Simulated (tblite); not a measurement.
# GFN1-xTB (tblite) on AlP: a test of settings

Aim: start from a run with usual settings and see what each changed setting does to the results.

The COD entry's cell or inner coordinates are ideal or old and differ from later refinements, so a difference from it is no clean test against experiment.

Method: GFN1-xTB (tblite), atoms fixed, no spin polarisation, in tblite 0.8.0.

**1. Starting point**

It takes space group F-43m (No. 216, cubic). Conventional cell: a = 5.479 Å, b = 5.479 Å, c = 5.479 Å, α = 90.00°, β = 90.00°, γ = 90.00°. Around Al (site symmetry -43m) lie 4 P at 2.37 Å. P (site symmetry -43m) is surrounded by 4 Al at 2.37 Å.

Structure file:

```xyz
2
Lattice="0.0000 2.7393 2.7393 2.7393 0.0000 2.7393 2.7393 2.7393 0.0000" Properties=species:S:1:pos:R:3 pbc="T T T"
Al    0.0000    0.0000    0.0000
P     1.3696    1.3696    1.3696
```

**2. The reference run**

run.py

```python
import json
from ase import Atoms
from ase.build import make_supercell
from ase.units import Bohr, GPa, Hartree
from tblite.interface import Calculator

atoms = Atoms(['Al', 'P'],
              cell=[[0.0, 2.739261, 2.739261], [2.739261, 0.0, 2.739261], [2.739261, 2.739261, 0.0]],
              scaled_positions=[[-0.0, 0.0, 0.0], [0.25, 0.25, 0.25]],
              pbc=True)
cluster = make_supercell(atoms, [[-2, 2, 2], [-2, -2, 2], [2, -2, 2]])
calc = Calculator('GFN1-xTB', cluster.numbers, cluster.positions / Bohr, lattice=cluster.cell[:] / Bohr, periodic=cluster.pbc)
calc.set('temperature', 0.02 / Hartree)
calc.set('max-iter', 150)
res = calc.singlepoint()
levels = res.get('orbital-energies') * Hartree
nv = round(res.get('orbital-occupations').sum() / 2)
cells = len(cluster) // len(atoms)
out = {'energy_per_cell': res.get('energy') * Hartree / cells, 'homo': levels[nv - 1], 'lumo': levels[nv],
       'stress': (-res.get('virial') * Hartree / cluster.get_volume() / GPa).tolist(), 'charges': res.get('charges')[:len(atoms)].tolist(), 'electrons': 2 * nv / cells}
json.dump(out, open('results.json', 'w'))
for key, value in out.items():
    print(key, value)
```

Run with:

```bash
python run.py
```

Standard output:

```text
------------------------------------------------------------
  cycle        total energy    energy error   density error
------------------------------------------------------------
      1     -127.0794378995  -1.2716640E+02   4.6185104E-01
      2     -126.2967510210   7.8268688E-01   2.2396397E-01
      3     -125.4252767671   8.7147425E-01   3.1814120E-01
      4     -127.9165174125  -2.4912406E+00   1.8339482E-02
      5     -127.9238295049  -7.3120924E-03   3.4206327E-03
      6     -127.9238709806  -4.1475771E-05   1.5183617E-03
      7     -127.9239687998  -9.7819199E-05   9.0004339E-04
      8     -127.9239836391  -1.4839228E-05   2.1271242E-05
      9     -127.9239836570  -1.7935633E-08   6.3328460E-06
------------------------------------------------------------

 total:                                   8.134 sec
energy_per_cell -108.78090315828898
homo -9.811855163892403
lumo -9.312328706862933
stress [[3.1034757266563613, -1.2574629282863372e-06, 1.257462910359588e-06], [-1.2574629284638492e-06, 3.1034757266562454, 1.257462958276424e-06], [1.2574629106123792e-06, 1.2574629581544301e-06, 3.1034757266563693]]
charges [0.14394175107818907, -0.1439244029017665]
electrons 8.0
```

It took 8.9 s on 1 thread of AMD EPYC 7B13 (Zen 3), shared host; peak memory 0.13 GiB.

Gap 0.50 eV; pressure 3.1 GPa. The 64 atoms of the cluster fold only a few k-points onto the zone centre, so gap and energy may not be converged in the cluster's size.

**3. Change: accuracy = 0.01**

Edit run.py of step 2 so:

```diff
@@ -14,2 +14,3 @@
 calc.set('max-iter', 150)
+calc.set('accuracy', 0.01)
 res = calc.singlepoint()
```

Run with:

```bash
python run.py
```

Standard output:

```text
------------------------------------------------------------
  cycle        total energy    energy error   density error
------------------------------------------------------------
      1     -127.0794378995  -1.2716640E+02   4.6185104E-01
      2     -126.2967510210   7.8268688E-01   2.2396397E-01
      3     -125.4252767671   8.7147425E-01   3.1814120E-01
      4     -127.9165174125  -2.4912406E+00   1.8339482E-02
      5     -127.9238295049  -7.3120924E-03   3.4206327E-03
      6     -127.9238709806  -4.1475771E-05   1.5183617E-03
      7     -127.9239687998  -9.7819199E-05   9.0004339E-04
      8     -127.9239836391  -1.4839228E-05   2.1271242E-05
      9     -127.9239836570  -1.7935633E-08   6.3328460E-06
     10     -127.9239836573  -2.9598368E-10   4.9054215E-06
     11     -127.9239836578  -5.3043436E-10   1.0120869E-06
     12     -127.9239836578  -1.8957280E-11   4.1646105E-07
     13     -127.9239836578  -1.0999202E-11   5.3584663E-08
------------------------------------------------------------

 total:                                   9.658 sec
energy_per_cell -108.7809031590173
homo -9.81185221902986
lumo -9.312346144264076
stress [[3.1035022143484405, -1.2573188042116647e-06, 1.2573187288595957e-06], [-1.257318804389177e-06, 3.1035022143484965, 1.2573188386277445e-06], [1.2573187291123857e-06, 1.2573188385057504e-06, 3.1035022143485347]]
charges [0.14393221147489324, -0.1439130966577204]
electrons 8.0
```

Run time: 10 s. Hardware: 1 thread of AMD EPYC 7B13 (Zen 3), shared host; peak memory 0.13 GiB.

Against the reference run the gap moves by 0.00 eV and the energy by 0.0 meV/atom.

**4. Change: mixer-damping = 0.1**

Edit run.py of step 3 so:

```diff
@@ -14,3 +14,3 @@
 calc.set('max-iter', 150)
-calc.set('accuracy', 0.01)
+calc.set('mixer-damping', 0.1)
 res = calc.singlepoint()
```

Run with:

```bash
python run.py
```

Standard output:

```text
------------------------------------------------------------
  cycle        total energy    energy error   density error
------------------------------------------------------------
      1     -127.0794378995  -1.2716640E+02   4.6185104E-01
      2     -127.7601234931  -6.8068559E-01   3.8034455E-01
      3     -127.6267193761   1.3340412E-01   1.9104017E-01
      4     -127.9222956381  -2.9557626E-01   5.1842722E-03
      5     -127.9239696169  -1.6739788E-03   1.6920031E-03
      6     -127.9239583617   1.1255129E-05   1.3794080E-03
      7     -127.9239836525  -2.5290799E-05   1.9483252E-05
      8     -127.9239836576  -5.0188760E-09   5.5187549E-06
------------------------------------------------------------

 total:                                   7.552 sec
energy_per_cell -108.78090315877655
homo -9.811849099770921
lumo -9.312336414976516
stress [[3.1034924187958746, -1.2573647560711208e-06, 1.257364867753611e-06], [-1.2573647562486326e-06, 3.103492418795889, 1.2573648131620905e-06], [1.2573648680064015e-06, 1.2573648130400966e-06, 3.10349241879591]]
charges [0.14394960726353306, -0.14391958429634288]
electrons 8.0
```

It took 8.3 s on 1 thread of AMD EPYC 7B13 (Zen 3), shared host; peak memory 0.13 GiB.

Against the reference run the gap moves by 0.00 eV and the energy by 0.0 meV/atom.

**5. Change: temperature = 0.001**

Edit run.py of step 4 so:

```diff
@@ -12,5 +12,4 @@
 calc = Calculator('GFN1-xTB', cluster.numbers, cluster.positions / Bohr, lattice=cluster.cell[:] / Bohr, periodic=cluster.pbc)
-calc.set('temperature', 0.02 / Hartree)
+calc.set('temperature', 0.001 / Hartree)
 calc.set('max-iter', 150)
-calc.set('mixer-damping', 0.1)
 res = calc.singlepoint()
```

Run with:

```bash
python run.py
```

Standard output:

```text
------------------------------------------------------------
  cycle        total energy    energy error   density error
------------------------------------------------------------
      1     -127.0794378995  -1.2716640E+02   4.6185104E-01
      2     -126.2940843821   7.8535352E-01   2.2396397E-01
      3     -125.4252767582   8.6880762E-01   3.1814120E-01
      4     -127.9165173765  -2.4912406E+00   1.8339521E-02
      5     -127.9238294717  -7.3120952E-03   3.4207667E-03
      6     -127.9238709501  -4.1478428E-05   1.5185556E-03
      7     -127.9239687753  -9.7825194E-05   9.0021524E-04
      8     -127.9239836198  -1.4844528E-05   2.1274291E-05
      9     -127.9239836378  -1.7936856E-08   6.3294338E-06
------------------------------------------------------------

 total:                                   7.833 sec
energy_per_cell -108.78090314195333
homo -9.81185544732299
lumo -9.31232973365163
stress [[3.1034583690469804, -1.2574640126455218e-06, 1.2574640209626355e-06], [-1.257464012823034e-06, 3.103458369046813, 1.257464008544939e-06], [1.2574640212154266e-06, 1.2574640084229449e-06, 3.1034583690468813]]
charges [0.14394181927788957, -0.14392447121187965]
electrons 8.0
```

Run time: 8.6 s. Hardware: 1 thread of AMD EPYC 7B13 (Zen 3), shared host; peak memory 0.13 GiB.

Against the reference run the gap moves by 0.00 eV and the energy by 0.0 meV/atom.

**6. Change: temperature = 2.0**

Edit run.py of step 5 so:

```diff
@@ -12,3 +12,3 @@
 calc = Calculator('GFN1-xTB', cluster.numbers, cluster.positions / Bohr, lattice=cluster.cell[:] / Bohr, periodic=cluster.pbc)
-calc.set('temperature', 0.001 / Hartree)
+calc.set('temperature', 2.0 / Hartree)
 calc.set('max-iter', 150)
```

Run with:

```bash
python run.py
```

Standard output:

```text
------------------------------------------------------------
  cycle        total energy    energy error   density error
------------------------------------------------------------
      1     -131.5194464926  -1.3160641E+02   3.5531306E-01
      2     -130.7308668150   7.8857968E-01   2.4212006E-01
      3     -131.4715808319  -7.4071402E-01   1.9971248E-01
      4     -132.6191669941  -1.1475862E+00   4.1814771E-03
      5     -132.6191345418   3.2452243E-05   1.5768828E-03
      6     -132.6182386886   8.9585324E-04   2.7638827E-03
      7     -132.6192734057  -1.0347171E-03   1.2711867E-04
      8     -132.6192740101  -6.0442474E-07   7.5193697E-05
      9     -132.6192743462  -3.3611903E-07   5.7465729E-06
------------------------------------------------------------

 total:                                   8.193 sec
energy_per_cell -112.77357089083797
homo -9.278574664421617
lumo -8.825752491391212
stress [[21.808782339833567, -2.9582192963245803e-07, 2.95821932405474e-07], [-2.958219298098989e-07, 21.80878233983337, 2.9582193062795134e-07], [2.958219326576461e-07, 2.9582193050617844e-07, 21.808782339833634]]
charges [0.07958323536674322, -0.07956811124446939]
electrons 8.0
```

Run time: 9 s. Hardware: 1 thread of AMD EPYC 7B13 (Zen 3), shared host; peak memory 0.14 GiB.

Against the reference run the gap moves by -0.05 eV and the energy by -1996.3 meV/atom. At a high electronic temperature the free energy holds a large −TS term.

**7. Change: cluster = 1x1x1**

Edit run.py of step 6 so:

```diff
@@ -10,5 +10,5 @@
               pbc=True)
-cluster = make_supercell(atoms, [[-2, 2, 2], [-2, -2, 2], [2, -2, 2]])
+cluster = make_supercell(atoms, [[-1, 1, 1], [-1, -1, 1], [1, -1, 1]])
 calc = Calculator('GFN1-xTB', cluster.numbers, cluster.positions / Bohr, lattice=cluster.cell[:] / Bohr, periodic=cluster.pbc)
-calc.set('temperature', 2.0 / Hartree)
+calc.set('temperature', 0.02 / Hartree)
 calc.set('max-iter', 150)
```

Run with:

```bash
python run.py
```

Standard output:

```text
------------------------------------------------------------
  cycle        total energy    energy error   density error
------------------------------------------------------------
      1     -15.29147778761  -1.5302348E+01   6.0738484E-01
      2     -15.07870842625   2.1276936E-01   3.2362374E-01
      3     -15.41619232501  -3.3748390E-01   3.7437052E-01
      4     -15.58851821161  -1.7232589E-01   1.8850812E-01
      5     -15.61021745498  -2.1699243E-02   1.5258021E-01
      6     -15.57650350677   3.3713948E-02   2.0178913E-01
      7     -15.52274458174   5.3758925E-02   2.6388155E-01
      8     -15.60485859251  -8.2114011E-02   1.6430133E-01
      9     -15.61019965355  -5.3410610E-03   1.5338231E-01
     10     -15.61837377581  -8.1741223E-03   1.4621260E-01
     11     -15.63481710619  -1.6443330E-02   1.0825426E-01
     12     -15.59323008319   4.1587023E-02   1.8183213E-01
     13     -15.60780668197  -1.4576599E-02   1.6032111E-01
     14     -15.61248937533  -4.6826934E-03   1.5320943E-01
     15     -15.61287617490  -3.8679957E-04   1.5120277E-01
     16     -15.61858818737  -5.7120125E-03   1.4267982E-01
     17     -15.61924168398  -6.5349661E-04   1.3981942E-01
     18     -15.62320700177  -3.9653178E-03   1.3427091E-01
     19     -15.62609179762  -2.8847958E-03   1.2732147E-01
     20     -15.62906902129  -2.9772237E-03   1.2311183E-01
     21     -15.63311809012  -4.0490688E-03   1.1356832E-01
     22     -15.63558363260  -2.4655425E-03   1.0962654E-01
     23     -15.63996249507  -4.3788625E-03   9.8592525E-02
     24     -15.64215917095  -2.1966759E-03   9.4268675E-02
     25     -15.64630516161  -4.1459907E-03   8.2449759E-02
     26     -15.64827316176  -1.9680002E-03   7.7457176E-02
     27     -15.65177805143  -3.5048897E-03   6.5458157E-02
[... 4 lines of this table left out ...]
     32     -15.65951892394  -7.1413974E-04   2.7217384E-02
     33     -15.66028546994  -7.6654600E-04   1.9542097E-02
     34     -15.66060733781  -3.2186786E-04   1.5350085E-02
     35     -15.66088640278  -2.7906497E-04   1.0279929E-02
     36     -15.66099275027  -1.0634749E-04   7.5529426E-03
     37     -15.66106776321  -7.5012938E-05   4.7142709E-03
     38     -15.66109331936  -2.5556150E-05   3.2402461E-03
     39     -15.66110828444  -1.4965082E-05   1.8877199E-03
     40     -15.66111283607  -4.5516317E-06   1.2131320E-03
     41     -15.66111519056  -2.3544937E-06   6.1766600E-04
     42     -15.66111583656  -6.4599249E-07   2.9026985E-04
     43     -15.66111601570  -1.7914410E-07   3.6490557E-05
     44     -15.66111601815  -2.4531914E-09   1.4821674E-05
------------------------------------------------------------

 total:                                   0.628 sec
energy_per_cell -106.5401683855906
homo -9.866645423094543
lumo -9.83698884951114
stress [[17.783811968618107, -2.7527094549319845e-06, 2.752710870572781e-06], [-2.752709454934978e-06, 17.783811968618107, 2.7527093415071943e-06], [2.7527108705703612e-06, 2.752709341502346e-06, 17.783811968617314]]
charges [0.187829984909257, -0.18782743370631017]
electrons 8.0
```

It took 1.5 s on 1 thread of AMD EPYC 7B13 (Zen 3), shared host; peak memory 0.09 GiB.

Against the reference run the gap moves by -0.47 eV and the energy by +1120.4 meV/atom. One cell at the zone centre alone can't describe the crystal.

**8. What moved**

| change | ends | gap (eV) | energy (meV/atom) | pressure (GPa) | time |
| --- | --- | --- | --- | --- | --- |
| none | converged | 0.50 | 0 | 3.1 | 8.9 s |
| accuracy = 0.01 | converged | 0.00 | 0.0 | 0.0 | 10 s |
| mixer-damping = 0.1 | converged | 0.00 | 0.0 | 0.0 | 8.3 s |
| temperature = 0.001 | converged | 0.00 | 0.0 | 0.0 | 8.6 s |
| temperature = 2.0 | converged | -0.05 | -1996.3 | +18.7 | 9 s |
| cluster = 1x1x1 | converged | -0.47 | +1120.4 | +14.7 | 1.5 s |

The first row holds values, the others changes from it. Keys are the program's: temperature in eV (tblite) or K (CP2K), cutoffs in Ry, CUTOFP in Å. Among the numerical settings, temperature = 2.0 moves the energy most (-1996.3 meV/atom). The changed runs test settings; they are no properties of the crystal.
